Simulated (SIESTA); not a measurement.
Crystal: AlIr.

```xyz
2
Lattice="2.9946 0.0000 0.0000 0.0000 2.9946 0.0000 0.0000 0.0000 2.9946" Properties=species:S:1:pos:R:3 pbc="T T T"
Ir    1.4973    1.4973    1.4973
Al    0.0000    0.0000    0.0000
```

The cell comes from a database or a generator and needn't be the stable form of this composition.

| Property | Result |
| --- | --- |
| Program | SIESTA 5.4.2 |
| Task | single point |
| Functional | PBE |
| Potentials or basis | PseudoDojo 0.4 standard (PBE files) |
| Basis | DZP (energy shift 0.003 Ry; two zetas on semicore shells) |
| Grid cutoff | 800 Ry |
| Energy shift | 0.003 Ry |
| k mesh | 9 × 9 × 9 |
| Occupations | fermi-dirac, width 0.05 eV |
| Spin | no spin polarisation |

On this cell: pressure 5.3 GPa; largest force zero by symmetry; band gap on the k mesh none (metal or under the smearing width).

The same run follows on a disturbed copy (atoms moved at random, drawn with an rms of 0.05 Å):

```
Ir Al
1.0
     2.99455    0.00000    0.00000
     0.00000    2.99455    0.00000
     0.00000    0.00000    2.99455
Ir Al
1 1
Direct
  0.51315 0.50354 0.48606
  0.01366 0.99960 0.00045
```

Question: What changes?

Answer: The energy (extrapolated to zero smearing) moves by +4.1 meV/atom; pressure 5.4 GPa; largest force 0.366 eV/Å; band gap on the k mesh none (metal or under the smearing width).

Forces on the atoms (eV/Å):
```
Ir   0.013 -0.098  0.352
Al  -0.013  0.097 -0.353
```

Stress tensor (GPa, compression positive):
```
 5.38 -0.01  0.01
-0.01  5.39 -0.08
 0.01 -0.08  5.28
```

Caveats: short orbitals over semicore shells can move pressures by several GPa; the valence orbitals were made in a potential fitted to the semicore shell under them, which widens gaps by tenths of an eV or more; the basis of atomic orbitals isn't converged, which shifts pressures, moduli and gaps.

Run times: two timed runs behind this (PBE single point; inputs of 2 atoms) took 1.7 min of wall time each, on one thread of Arm Neoverse V2. Launch command of the longer: `siesta AlIr.fdf > AlIr.out 2>&1`. The hosts were shared with other jobs.
